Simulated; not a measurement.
# LuAu2 (I4/mmm): convergence with k mesh

Aim: find how far k mesh must go before the results for LuAu2 settle, at LDA. This setting moves, with any that are tied to it; all else stays.

Program: an electronic-structure code. These are calculated values, not measurements. Logs are shortened: lines on timing, memory, paths and dates and some standing lists are left out, and cuts for length are marked.

## Step 1: The crystal as given

It takes space group I4/mmm (No. 139, tetragonal). The conventional cell has a = 3.645 Å, b = 3.645 Å, c = 8.897 Å, α = 90.00°, β = 90.00°, γ = 90.00°. Au (site symmetry 4mm) has 5 Au at 2.92 to 3.00 Å and 5 Lu at 2.96 to 2.99 Å as nearest neighbours. Lu (site symmetry 4/mmm) has 10 Au at 2.96 to 2.99 Å as nearest neighbours.

The cell comes from a database or a generator and needn't be the stable form of this composition.

## Step 2: With k mesh 3 × 3 × 3

input.yaml

```yaml
crystal:
  lattice:
    - [-1.8224689, 1.8224689, 4.44870618]
    - [1.8224689, -1.8224689, 4.44870618]
    - [1.8224689, 1.8224689, -4.44870618]
  atoms:
    - { symbol: Au, position: [0.33605799, 0.33605799, 0.0] }
    - { symbol: Au, position: [0.66394201, 0.66394201, 0.0] }
    - { symbol: Lu, position: [0.0, 0.0, 0.0] }
hamiltonian:
  xc: lda
  pseudopotentials: { kind: paw }
kpoints:
  mp_grid: { grid: [3, 3, 3] }
scf:
  occupations: { method: gaussian, width: 0.05 }
output:
  forces: true
  stress: true
  eigenvalues: true
```

Potentials or basis: built-in PAW.

The run is started by

```console
$ dft run input.yaml --threads 2 --pin off --max-ram 5632MiB --backend cpu --events-out ev --progress --plain --runs-dir out
```

Output:

```text
Warning: RAYON_NUM_THREADS=2 ignored (pool sized by the plan → 2); use --threads N
Engine: dft, x86_64-unknown-linux-gnu
Pseudopotentials: kind: paw
Pseudopotential: Au, paw, valence charge 19, recommended cutoff 420 eV (normal), Au.paw
Pseudopotential: Lu, paw, valence charge 25, recommended cutoff 420 eV (normal), Lu.paw
Functional definition: SPW92
  exchange = slater_x
  correlation = pw_c
Crystal: 3 atoms, lattice volume = 59.104 Å³
Basis set: ecut = 420 eV, 1147 PW (Γ)
Bands: 38, of which v1, the nominal top of the filled ones, is band 32 counted from 1 (31 counted from 0)
Symmetry: 16 space group operations
Space group: I4/mmm (ITA 139), of the structure as read, at distance tolerance 3.9e-5 Å
k-points: 6 of 27
Non-local potential: Au, projectors of the file, l = 0: 3, l = 1: 2, l = 2: 2, l = 3: 1
Non-local potential: Lu, projectors of the file, l = 0: 3, l = 1: 2, l = 2: 2, l = 3: 3
PAW form: soft (Blöchl's): semilocal exchange-correlation on the pseudo side does not see the compensation charge
PAW frozen core: Au, regenerated for the run's functional, and the local potential with it (the file was generated under x = pbe(κ = 0.804, μ = 0.2195149727645171), c = pbe(β = 0.06672455060314922))
PAW frozen core: Lu, regenerated for the run's functional, and the local potential with it (the file was generated under x = pbe(κ = 0.804, μ = 0.2195149727645171), c = pbe(β = 0.06672455060314922))
PAW one-centre angular grid: Au, 590 points (default); XC on 64 Gauss nodes
PAW one-centre angular grid: Lu, 590 points (default); XC on 64 Gauss nodes
Initial density: superposition of atomic densities (neutral atoms: chi_scale 0, normalization atom), corrected by the library's trained network
Initial wavefunctions: pseudopotential atomic-orbital guess
Functional: x = slater, c = lda
SCF iter   1: F=—  HF=-40225.302074 eV  |F-HF|=—  |Δ(HF+E_count)|=         —  Δρ=7.73e-3  dr2=4.16e-2  ethr=1.77e-3  ⟨swp⟩=5.7  Hψ=1059  notcnv=0
preconditioner: auto → Resta (q_TF=auto, 2.757 Å⁻¹)  ε∞=9.0  [insulator: Δε(μ)=0.234 eV  Ē_g=11.469 eV  σ=0.050 eV  W_gap=0.69  n_scr=22 (ndim 8)  ℏωp=32.4 eV  f_vac=0.000  D(μ)=5.93/eV (n_scr^D=78)  ε∞_Penn≈9.0]
SCF iter   2: F=—  HF=-40225.292467 eV  |F-HF|=—  |Δ(HF+E_count)|=   9.61e-3  Δρ=3.75e-3  dr2=6.95e-3  ethr=6.61e-5  ⟨swp⟩=3.3  Hψ=509  notcnv=0  defer=11
SCF iter   3: F=—  HF=-40225.290980 eV  |F-HF|=—  |Δ(HF+E_count)|=   1.49e-3  Δρ=1.42e-3  dr2=1.28e-3  ethr=1.10e-5  ⟨swp⟩=2.2  Hψ=390  notcnv=0  defer=5
automatic band count: iteration 3 solves 37 bands in place of 38: the levels show a gap, and the empty bands left out lie too high to hold charge; the band table lists the bands solved (type scf.n_extra_bands for more)
SCF iter   4: F=—  HF=-40225.290299 eV  |F-HF|=—  |Δ(HF+E_count)|=   6.80e-4  Δρ=9.19e-4  dr2=3.65e-4  ethr=2.03e-6  ⟨swp⟩=3.3  Hψ=468  notcnv=0  defer=5
SCF iter   5: F=—  HF=-40225.290126 eV  |F-HF|=—  |Δ(HF+E_count)|=   1.73e-4  Δρ=2.58e-4  dr2=3.05e-5  ethr=5.80e-7  ⟨swp⟩=2.2  Hψ=399  notcnv=0  defer=5
SCF iter   6: F=—  HF=-40225.290144 eV  |F-HF|=—  |Δ(HF+E_count)|=   1.73e-5  Δρ=5.35e-5  dr2=1.48e-6  ethr=4.85e-8  ⟨swp⟩=2.0  Hψ=392  notcnv=0  defer=5
SCF iter   7: F=-40225.290143 eV  HF=-40225.290143 eV  |F-HF|=3.95e-8  |Δ(HF+E_count)|=   5.52e-7  Δρ=1.07e-5  dr2=5.40e-8  ethr=1.59e-10  ⟨swp⟩=10.2  Hψ=1601  notcnv=0
SCF 1 converged in 7 iterations: F = -40225.290143 eV  dr2 = 5.40e-8
SCF converged after 7 iterations
Free energy (F): -40225.290143 eV
Harris-Foulkes:  -40225.290143 eV  (|F-HF|=3.95e-8)
Internal energy: -40225.282726 eV  (E = F + TS)
E sigma→0 (E₀):  -40225.286434 eV
Entropy (-TS):   -0.007417 eV (-2.472 meV/atom)
Fermi energy:    18.677072 eV
--- Per-component energies (eV) ---
  E_band       = -395.391352
  E_kinetic    = 1630.556794
  E_local      = -9813.191517  (includes V_loc(G=0)·N_el)
  E_nonlocal   = 745.368219
  E_hartree    = 4120.047885
  E_xc         = -671.949402
  E_vxc        = -810.697127  (∫ρ·V_xc dr)
  E_paw        = -25981.277369  (= ΣΔE_a)
  E_vpaw       = -387.533608  (= ΣTr[D̂ρ^β])
  E_aug_tail   = 0.002573  (compensation charges beyond the density's cutoff)
  E_ewald      = -10258.203979
  E_core_change = 3.364070  (= ΣΔE_core)
  E_smearing   = -0.007417  (= −TS)
  E_closure    = -0.000000  (closes the sum)
  Σ components = -40225.290143   (vs F -40225.290143, Δ=0.00e0)
--- Forces (eV/Å), atoms counted from 1 ---
  atom   1  Au     0.00000000    -0.00000000    -0.06605190
  atom   2  Au    -0.00000000    -0.00000000     0.06605190
  atom   3  Lu     0.00000000     0.00000000     0.00000000
  max |Σ_I F_I| component: 3.82e-17 eV/Å
--- Stress (GPa, compression-positive) ---
       -4.470673       0.000000       0.000000
        0.000000      -4.470673      -0.000000
        0.000000       0.000000     -11.895684
  P = ⅓ Tr σ = -6.9457 GPa (-69.457 kbar)
--- Band table (eV; the first three rows and the last of 6) ---
  k-point 0: bands = ["-87.5956", "-87.5898", "-38.9740", "-38.8947", "-38.8801", "-38.8801", "-38.8389", "-38.8389", "-37.4547", "-8.1889", "-8.1150", "-8.1150", "9.7234", "12.7654", "13.3999", "13.4522", "13.5059", "13.5546", "13.5546", "13.6461", "13.6838", "13.7321", "13.7321", "13.8513", "13.8775", "14.0611", "14.0611", "14.3424", "14.3424", "15.2664", "17.5298", "20.2477", "20.5146", "20.5830", "20.5830", "23.5632", "26.1606"]
  k-point 1: bands = ["-87.5940", "-87.5913", "-38.9651", "-38.9082", "-38.8881", "-38.8796", "-38.8417", "-38.8383", "-37.4467", "-8.2319", "-8.2286", "-8.1656", "11.7124", "12.6483", "13.1016", "13.4115", "13.5767", "13.6262", "13.6710", "13.6917", "13.7141", "13.7171", "13.7238", "13.7653", "13.8939", "14.1363", "14.4207", "14.8271", "14.8808", "15.3965", "17.9132", "18.4547", "19.4110", "20.9072", "21.5618", "21.6630", "25.8972"]
  k-point 2: bands = ["-87.5943", "-87.5910", "-38.9673", "-38.9157", "-38.8697", "-38.8641", "-38.8501", "-38.8487", "-37.4486", "-8.2469", "-8.1757", "-8.1056", "11.4903", "12.4384", "12.8846", "13.0234", "13.3206", "13.3366", "13.6203", "13.6600", "13.6990", "13.7521", "13.7747", "13.8520", "13.8594", "14.3240", "14.4836", "14.5577", "14.7193", "15.1946", "17.0869", "18.8853", "20.0165", "21.6535", "21.8630", "23.0182", "24.2629"]
  k-point 5: bands = ["-87.5929", "-87.5924", "-38.9601", "-38.9217", "-38.8729", "-38.8728", "-38.8456", "-38.8438", "-37.4473", "-8.2454", "-8.1815", "-8.1048", "12.1645", "12.1911", "12.5165", "12.9623", "13.1563", "13.2026", "13.6539", "13.6812", "13.6967", "13.7030", "13.7048", "13.7711", "13.7956", "14.8371", "14.9681", "15.2567", "15.3050", "15.3164", "15.4780", "17.3316", "20.9826", "21.2023", "21.4665", "23.1878", "23.4403"]
```

Run time: 0.33 s. Hardware: 2 threads of AMD EPYC 9R45 (Zen 5), shared host; peak memory 0.38 GiB.

Results:

| Item | Value |
| --- | --- |
| Free energy | -40225.2901 eV |
| Pressure | -6.9 GPa |
| Largest force | 0.066 eV/Å |
| Band gap on the k mesh | none (metal or under the smearing width) |

## Step 3: With k mesh 4 × 4 × 4

Changes to input.yaml since step 2:

```diff
@@ -13,3 +13,3 @@
 kpoints:
-  mp_grid: { grid: [3, 3, 3] }
+  mp_grid: { grid: [4, 4, 4] }
 scf:
```

Potentials or basis: built-in PAW.

The run is started by

```console
$ dft run input.yaml --threads 2 --pin off --max-ram 5632MiB --backend cpu --events-out ev --progress --plain --runs-dir out
```

Wall time 1.2 s (2 threads of AMD EPYC 9R45 (Zen 5), shared host); peak memory 0.4 GiB.

What came out:

```yaml
Free_energy: -40225.4964 eV
Pressure: -6.7 GPa
Largest_force: 0.075 eV/Å
Band_gap_on_the_k_mesh: none (metal or under the smearing width)
```

## Step 4: With k mesh 5 × 5 × 5

Changes to input.yaml since step 3:

```diff
@@ -13,3 +13,3 @@
 kpoints:
-  mp_grid: { grid: [4, 4, 4] }
+  mp_grid: { grid: [5, 5, 5] }
 scf:
```

The run is started by

```console
$ dft run input.yaml --threads 2 --pin off --max-ram 5632MiB --backend cpu --events-out ev --progress --plain --runs-dir out
```

Wall time 0.55 s (2 threads of AMD EPYC 9R45 (Zen 5), shared host); peak memory 0.38 GiB.

Results:

```
Free energy            : -40225.5566 eV
Pressure               : -6.7 GPa
Largest force          : 0.069 eV/Å
Band gap on the k mesh : none (metal or under the smearing width)
```

## Step 5: With k mesh 6 × 6 × 6

Changes to input.yaml since step 4:

```diff
@@ -13,3 +13,3 @@
 kpoints:
-  mp_grid: { grid: [5, 5, 5] }
+  mp_grid: { grid: [6, 6, 6] }
 scf:
```

The run is started by

```console
$ dft run input.yaml --threads 2 --pin off --max-ram 5632MiB --backend cpu --events-out ev --progress --plain --runs-dir out
```

Wall time 1.4 s (2 threads of AMD EPYC 9R45 (Zen 5), shared host); peak memory 0.43 GiB.

Results:

```yaml
Free_energy: -40225.5422 eV
Pressure: -6.5 GPa
Largest_force: 0.055 eV/Å
Band_gap_on_the_k_mesh: none (metal or under the smearing width)
```

## Step 6: With k mesh 7 × 7 × 7

Changes to input.yaml since step 5:

```diff
@@ -13,3 +13,3 @@
 kpoints:
-  mp_grid: { grid: [6, 6, 6] }
+  mp_grid: { grid: [7, 7, 7] }
 scf:
```

Potentials or basis: built-in PAW.

The run is started by

```console
$ dft run input.yaml --threads 2 --pin off --max-ram 5632MiB --backend cpu --events-out ev --progress --plain --runs-dir out
```

Wall time 0.91 s (2 threads of AMD EPYC 9R45 (Zen 5), shared host); peak memory 0.45 GiB.

It converged, with:

| Quantity | Value |
| --- | --- |
| Free energy | -40225.5364 eV |
| Pressure | -6.5 GPa |
| Largest force | 0.044 eV/Å |
| Band gap on the k mesh | none (metal or under the smearing width) |

## Step 7: With k mesh 9 × 9 × 9

Changes to input.yaml since step 6:

```diff
@@ -13,3 +13,3 @@
 kpoints:
-  mp_grid: { grid: [7, 7, 7] }
+  mp_grid: { grid: [9, 9, 9] }
 scf:
```

The run is started by

```console
$ dft run input.yaml --threads 2 --pin off --max-ram 5632MiB --backend cpu --events-out ev --progress --plain --runs-dir out
```

Run time: 1.6 s. Hardware: 2 threads of AMD EPYC 9R45 (Zen 5), shared host; peak memory 0.49 GiB.

Results (log left out):

```
Free energy            : -40225.5421 eV
Pressure               : -6.5 GPa
Largest force          : 0.045 eV/Å
Band gap on the k mesh : none (metal or under the smearing width)
```

## Step 8: With k mesh 12 × 12 × 12

Changes to input.yaml since step 7:

```diff
@@ -13,3 +13,3 @@
 kpoints:
-  mp_grid: { grid: [9, 9, 9] }
+  mp_grid: { grid: [12, 12, 12] }
 scf:
```

The run is started by

```console
$ dft run input.yaml --threads 2 --pin off --max-ram 5632MiB --backend cpu --events-out ev --progress --plain --runs-dir out
```

Run time: 3.1 s. Hardware: 2 threads of AMD EPYC 9R45 (Zen 5), shared host; peak memory 0.6 GiB.

Results (log left out):

- Free energy: -40225.5407 eV
- Pressure: -6.6 GPa
- Largest force: 0.042 eV/Å
- Band gap on the k mesh: none (metal or under the smearing width)

## Step 9: With k mesh 14 × 14 × 14

Changes to input.yaml since step 8:

```diff
@@ -13,3 +13,3 @@
 kpoints:
-  mp_grid: { grid: [12, 12, 12] }
+  mp_grid: { grid: [14, 14, 14] }
 scf:
```

Potentials or basis: built-in PAW.

The run is started by

```console
$ dft run input.yaml --threads 2 --pin off --max-ram 5632MiB --backend cpu --events-out ev --progress --plain --runs-dir out
```

Run time: 5.3 s. Hardware: 2 threads of AMD EPYC 9R45 (Zen 5), shared host; peak memory 0.69 GiB.

It converged, with:

```yaml
Free_energy: -40225.5394 eV
Pressure: -6.5 GPa
Largest_force: 0.051 eV/Å
Band_gap_on_the_k_mesh: none (metal or under the smearing width)
```

## Step 10: With k mesh 17 × 17 × 17

Changes to input.yaml since step 9:

```diff
@@ -13,3 +13,3 @@
 kpoints:
-  mp_grid: { grid: [14, 14, 14] }
+  mp_grid: { grid: [17, 17, 17] }
 scf:
```

The run is started by

```console
$ dft run input.yaml --threads 2 --pin off --max-ram 5632MiB --backend cpu --events-out ev --progress --plain --runs-dir out
```

It took 7.5 s on 2 threads of AMD EPYC 9R45 (Zen 5), shared host; peak memory 0.89 GiB.

It converged, with:

| Property | Result |
| --- | --- |
| Free energy | -40225.5411 eV |
| Pressure | -6.5 GPa |
| Largest force | 0.048 eV/Å |
| Band gap on the k mesh | none (metal or under the smearing width) |

## Step 11: The series at a glance

```csv
k mesh,"energy less the tightest run, at zero smearing (meV/atom)",pressure (GPa),largest force (eV/Å),SCF cycles,CPU time (s),peak memory (GiB)
3 × 3 × 3,84.64,-6.95,0.066,7,0.56,0.38
4 × 4 × 4,14.67,-6.74,0.075,7,1.5,0.4
5 × 5 × 5,-4.78,-6.66,0.069,8,0.99,0.38
6 × 6 × 6,-0.44,-6.51,0.055,7,2.1,0.43
7 × 7 × 7,1.57,-6.49,0.044,7,1.7,0.45
9 × 9 × 9,-0.34,-6.49,0.045,7,3,0.49
12 × 12 × 12,0.11,-6.59,0.042,7,6.1,0.6
14 × 14 × 14,0.62,-6.51,0.051,7,9.8,0.69
17 × 17 × 17,0.00,-6.53,0.048,7,15,0.89
```

Against the tightest run, the energy stays within 1 meV/atom from 9 × 9 × 9 on; the pressure stays within 0.1 GPa from 6 × 6 × 6 on; the largest force stays within 0.005 eV/Å from 14 × 14 × 14 on. Meshes of other sizes hit other points, so gaps and Fermi surfaces needn't settle smoothly. The tightest run that finished is the yardstick and may itself not be fully converged.

Caveats: the PAW data sets come from PBE, with cores solved anew for the run's functional, which leaves a small shift of forces and pressure.
